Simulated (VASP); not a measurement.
# Settings for KCl: band structure

KCl, Fm-3m (no. 225), 2 atoms in the cell. R2SCAN; PAW potentials K_sv, Cl (PBE set). VASP 6.6.1.

Wanted: band energies at the path's corners within 0.02 eV; gap on the path within 0.01 eV.

What the run is for: bands; Route: KPOINTS_OPT.

Caution: the series after EDIFF ran at its loose choice, so their scatter is partly unfinished convergence.

Band energies at the path's corners: the two highest filled and two next bands alone, counted from the valence top.

POSCAR:
```
KCl
1.0
    0.0000000000      3.1464700000      3.1464700000
    3.1464700000      0.0000000000      3.1464700000
    3.1464700000      3.1464700000      0.0000000000
K Cl
1 1
Direct
    0.0000000000      0.0000000000      0.0000000000
    0.5000000000      0.5000000000      0.5000000000
```

The series start from Plane-wave cutoff (eV): 300; k-point mesh: 5 × 5 × 5; k points a path segment: 12; Electronic threshold (eV): 1e-6; Precision mode (PREC): Accurate; Aspherical gradient terms in the spheres (LASPH): yes. Each series keeps the choices made before it, and each single choice may use up half of a tolerance.

## Plane-wave cutoff (eV)

| Plane-wave cutoff (eV) | Band energies at the path's corners, largest deviation (eV) | Gap on the path (eV) |
|---|---|---|
| 210 | 0.029 | 5.826 |
| 260 | 0.012 | 5.828 |
| 300 | 0.003 | 5.828 |
| 340 | 0.003 | 5.827 |
| 420 | 0.001 | 5.828 |
| 520 (reference) | 0.000 | 5.830 |

Chosen: 300, the loosest value from which every tighter one stays within half of the tolerance.

## k-point mesh

| k-point mesh | Band energies at the path's corners, largest deviation (eV) | Gap on the path (eV) |
|---|---|---|
| 2 × 2 × 2 | 0.050 | 5.795 |
| 3 × 3 × 3 | 0.005 | 5.826 |
| 4 × 4 × 4 | 0.002 | 5.827 |
| 5 × 5 × 5 | 0.003 | 5.828 |
| 6 × 6 × 6 | 0.002 | 5.827 |
| 8 × 8 × 8 | 0.001 | 5.828 |
| 10 × 10 × 10 (reference) | 0.000 | 5.829 |

Chosen: 3 × 3 × 3.

## k points a path segment

| k points a path segment | Band energies at the path's corners, largest deviation (eV) | Gap on the path (eV) |
|---|---|---|
| 5 | 0.000 | 5.826 |
| 8 | 0.000 | 5.826 |
| 12 | 0.000 | 5.826 |
| 20 | 0.000 | 5.826 |
| 32 (reference) | 0.000 | 5.826 |

Chosen: 5.

## Electronic threshold (eV)

| Electronic threshold (eV) | Band energies at the path's corners, largest deviation (eV) | Gap on the path (eV) | Time (s) |
|---|---|---|---|
| 0.001 | 0.001 | 5.827 | 40 |
| 0.0001 | 0.001 | 5.827 | 41 |
| 1e-5 | 0.002 | 5.826 | 52 |
| 1e-6 | 0.002 | 5.826 | 44 |
| 1e-7 (reference) | 0.000 | 5.827 | 69 |

Chosen: 0.001.

## Precision mode (PREC)

| Precision mode (PREC) | Band energies at the path's corners, largest deviation (eV) | Gap on the path (eV) | Time (s) |
|---|---|---|---|
| SingleN | 0.114 | 5.735 | 18 |
| Normal | 0.001 | 5.826 | 22 |
| Accurate (reference) | 0.000 | 5.827 | 40 |

Chosen: Normal.

## Aspherical gradient terms in the spheres (LASPH)

| Aspherical gradient terms in the spheres (LASPH) | Band energies at the path's corners, largest deviation (eV) | Gap on the path (eV) | Time (s) |
|---|---|---|---|
| yes | 0.000 | 5.826 | 22 |
| no | 0.000 | 5.826 | 18 |

Chosen: yes; no other choice that stays within half of the tolerance saves 30 % of the time.

## All choices together

| Input | Band energies at the path's corners, largest deviation (eV) | Gap on the path (eV) |
|---|---|---|
| the program's defaults (naive) | 0.013 | 5.832 |
| chosen settings | 0.005 | 5.826 |
| reference settings throughout | 0.000 | 5.830 |

The tolerance is met.

## The input

INCAR:
```
METAGGA = R2SCAN
ISMEAR = 0
SIGMA = 0.03
LWAVE = F
LCHARG = F
NBANDS = 20
PREC = Normal
LASPH = T
LREAL = F
ALGO = Normal
EDIFF = 0.001
NELM = 120
GGA_COMPAT = F
ENCUT = 300
EFERMI = MIDGAP
LMIXTAU = T
```

KPOINTS:
```
Automatic mesh
0
Gamma
  3 3 3
  0 0 0
```

KPOINTS_OPT:
```
path GXWKGLUWLK,UX
5
line-mode
reciprocal
 0.0000000000  0.0000000000  0.0000000000  G
 0.5000000000  0.0000000000  0.5000000000  X

 0.5000000000  0.0000000000  0.5000000000  X
 0.5000000000  0.2500000000  0.7500000000  W

 0.5000000000  0.2500000000  0.7500000000  W
 0.3750000000  0.3750000000  0.7500000000  K

 0.3750000000  0.3750000000  0.7500000000  K
 0.0000000000  0.0000000000  0.0000000000  G

 0.0000000000  0.0000000000  0.0000000000  G
 0.5000000000  0.5000000000  0.5000000000  L

 0.5000000000  0.5000000000  0.5000000000  L
 0.6250000000  0.2500000000  0.6250000000  U

 0.6250000000  0.2500000000  0.6250000000  U
 0.5000000000  0.2500000000  0.7500000000  W

 0.5000000000  0.2500000000  0.7500000000  W
 0.5000000000  0.5000000000  0.5000000000  L

 0.5000000000  0.5000000000  0.5000000000  L
 0.3750000000  0.3750000000  0.7500000000  K

 0.6250000000  0.2500000000  0.6250000000  U
 0.5000000000  0.0000000000  0.5000000000  X
```

Commands:
```
cat potpaw_PBE.64/K_sv/POTCAR potpaw_PBE.64/Cl/POTCAR > POTCAR
mpirun -np 1 vasp_std > vasp.out
```

The naive input happens to agree within the tolerance here, in 31 s.

Limits: r2SCAN gaps are mostly well below measured ones; 5 points a segment give these numbers, but are too few to draw the bands.

The chosen input took VASP 6.6.1 22 s on 1 core (AMD EPYC 9R45 (Zen 5)), a shared host.

## An input that fails: too few bands

VASP's message: The number of bands is not sufficient to hold all electrons. I am sorry, but this calculation does not make sense. If you want to calculate only selected states, you need to set either EFERMI or EREF. EREF specifies around which energy states are supposed to be calculated. I found NBANDS = 7, NELECT = ….

Changes against the starting input:
```
- NBANDS = 20
- NELM = 120
+ NBANDS = 7
+ NELM = 100
```
